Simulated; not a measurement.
How much do the gradients of LiB13C2 depend on the method?

Cell: a computed structure from the Materials Project (it need not be an observed phase), atoms as given.

Space group Imma (No. 74); a = 5.6650, b = 10.8087, c = 8.0280 Å.

```csv
site,Wyckoff,site symmetry,x,y,z
Li,4e,mm2,0.5000,0.7500,0.8022
B3,8h,m..,0.0000,0.1667,0.0128
B4,16j,1,0.2531,0.0718,0.9490
B7,16j,1,0.3396,0.0689,0.3411
B13,8h,m..,0.0000,0.9261,0.1777
B18,4e,mm2,0.5000,0.7500,0.1359
C,8h,m..,0.0000,0.6195,0.3709
```

One atom of each set is listed; the run and its k-mesh use a cell of 32 atoms with edges of 7.30, 7.30, 7.30 Å.

First run. Computed with an electronic-structure code: DFT, PBE, plane waves and PAW, scalar-relativistic, 420 eV cutoff, Γ-centred 7×7×7 k-points, Fermi–Dirac smearing 0.05 eV.

| site | V_zz (10²¹ V/m²) | η |
| --- | --- | --- |
| Li | -0.12 | 0.34 |
| B3 | -0.94 | 0.11 |
| B4 | 0.61 | 0.28 |
| B7 | -0.74 | 0.67 |
| B13 | 0.53 | 0.36 |
| B18 | -5.68 | 0.09 |
| C | -1.70 | 0.16 |

Second run. The same atoms and settings, except that the functional is r2SCAN and the cutoff is 500 eV.

(1) Given the first result, estimate the second.

Answers

(1) 

```tsv
site	V_zz	η	change of V_zz
Li	-0.11	0.27	+0.01
B3	-0.95	0.11	-0.01
B4	0.62	0.29	+0.01
B7	-0.75	0.67	-0.01
B13	0.54	0.38	+0.01
B18	-5.81	0.09	-0.13
C	-1.68	0.18	+0.02
```

The largest change of V_zz is on B18, from -5.68 to -5.81. In per cent, |V_zz| changes by +1 to +3 on B, -1 on C (all sites that start above 0.5).

With these PAW files V_zz is typically within 2 to 3 % of all-electron values, but misses above 10 % occur on Li.
For the first run: The largest force is 0.3 eV/Å, so the atoms aren't at the calculated equilibrium and relaxing them would move these values.

Timing: of two timed runs behind this (inputs of 32 atoms), the shorter needed 74 s of wall time and the longer 2.1 min, on one thread of Intel Xeon 6975P-C (Granite Rapids). Launch command: `dft run input.yaml --threads 1 --pin off --max-ram 2560MiB --backend cpu --events-out ev --progress --plain --runs-dir out`. The hosts were shared with other jobs. The program was a development build.
